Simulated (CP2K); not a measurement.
Runs of CP2K 2026.2 on Cu2O (Cuprite). Symmetry: Pn-3m, No. 224, cubic system. Conventional cell: a = 4.260 Å, b = 4.260 Å, c = 4.260 Å, α = 90.00°, β = 90.00°, γ = 90.00°. Cu (site symmetry -3m) has 2 O at 1.84 Å as nearest neighbours. O (site symmetry -43m) has 4 Cu at 1.84 Å as nearest neighbours. 

```csv
task,level,potentials or basis,cell,smearing,k points reduced by the point group,NGRIDS,points a segment of the path (NPOINTS),bands added on the path,CUTOFF of the grids,gap on the mesh (eV),pressure (GPa)
band structure,r2SCAN,"POTENTIAL_UZH Cu GTH-SCAN-q11, O GTH-SCAN-q6; TZVP-MOLOPT-SCAN-GTH basis",as given,fermi-dirac 0.05 eV,yes,5,10,6,850 Ry,0.89,(a)
single point,PBE,"POTENTIAL_UZH Cu GTH-PBE-q11, O GTH-PBE-q6; TZVP-MOLOPT-PBE-GTH basis",as given,gaussian 0.014 eV,yes,4,-,-,600 Ry,0.47,5.1
relaxation of cell and atoms,PBE+D3(BJ),"POTENTIAL_UZH Cu GTH-PBE-q11, O GTH-PBE-q6; TZVP-MOLOPT-PBE-GTH basis",relaxed,fermi-dirac 0.05 eV,-,4,-,-,600 Ry,0.45,0.0
single point,PBE,"POTENTIAL_UZH Cu GTH-PBE-q11, O GTH-PBE-q6; TZVP-MOLOPT-PBE-GTH basis",as given,gaussian 0.013 eV,yes,5,-,-,600 Ry,0.47,5.1
```

Alike in all rows: no spin polarisation; k mesh 6 × 6 × 6.

Question: Estimate the missing entries.

Answer: (a) -1.2.

Caveats: the basis of atomic orbitals isn't converged, which shifts pressures, moduli and gaps.

A k mesh can miss the band edges.

Wall time of the runs with 6 atoms in the input: PBE single point (2 runs), 3.4 to 3.8 min each; r2SCAN band structure, 7.8 min; PBE+D3(BJ) cell relaxation, 23 min. They ran on one thread of Arm Neoverse V1. Launch command of the longest: `OMP_NUM_THREADS=1 cp2k.psmp -i cu2o_vcrelax.inp -o cu2o_vcrelax.out`. This isn't a like-for-like benchmark. The hosts were shared with other jobs, which can slow a run.
